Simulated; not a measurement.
YSb:

```
CELL_PARAMETERS angstrom
0.00000 3.09500 3.09500
3.09500 0.00000 3.09500
3.09500 3.09500 0.00000
ATOMIC_POSITIONS crystal
Sb 0.00000 0.00000 0.00000
Y 0.50000 0.50000 0.50000
```

```yaml
Program: an electronic-structure code
Task: relaxation of cell and atoms
Functional: PBEsol
Dispersion: D4
Potentials_or_basis: built-in PAW
Cutoff: "420 eV (not typed: the program's choice for these potentials)"
k_mesh: 8 × 8 × 8
Occupations: fermi-dirac, width 0.05 eV
Spin: no spin polarisation
```

At the start: volume 29.65 Å³/atom.

Problem. How do energy, volume and symmetry change on relaxing?

Solution. It ends after 5 steps and the volume is 28.09 Å³/atom (-5.3 %); space group Fm-3m (No. 225, to 0.05 Å).

Step by step:
| step | energy change (eV) | largest force (eV/Å) | volume (Å³) |
| --- | --- | --- | --- |
| 1 | 0.0000 | 0.0000 | 59.29 |
| 2 | -0.0126 | 0.0000 | 53.83 |
| 3 | -0.0342 | 0.0000 | 56.35 |
| 4 | -0.0343 | 0.0000 | 56.17 |
| 5 | -0.0339 | 0.0000 | 56.17 |

Final structure:
```
Sb Y
1.0
     0.00000    3.03969    3.03969
     3.03969    0.00000    3.03969
     3.03969    3.03969    0.00000
Sb Y
1 1
Cartesian
  0.0000 0.0000 0.0000
  3.0397 3.0397 3.0397
```

Caveat: the plane-wave basis is chosen anew once the cell has moved, so the energies of steps on either side of that aren't comparable; pairwise dispersion overbinds metals, which lowers pressure and volume; the PAW data sets come from PBE, with cores solved anew for the run's functional, which leaves a small shift of forces and pressure.

Time and hardware: the PBEsol+D4 cell relaxation behind this (2 atoms in its input) took 3.9 s of wall time on 2 threads of Arm Neoverse V2, with a peak memory of 0.35 GiB. The command was `dft run input.yaml --threads 2 --pin off --max-ram 5632MiB --backend cpu --events-out ev --progress --plain --runs-dir out`. The host was shared with other jobs. The program was a development build.
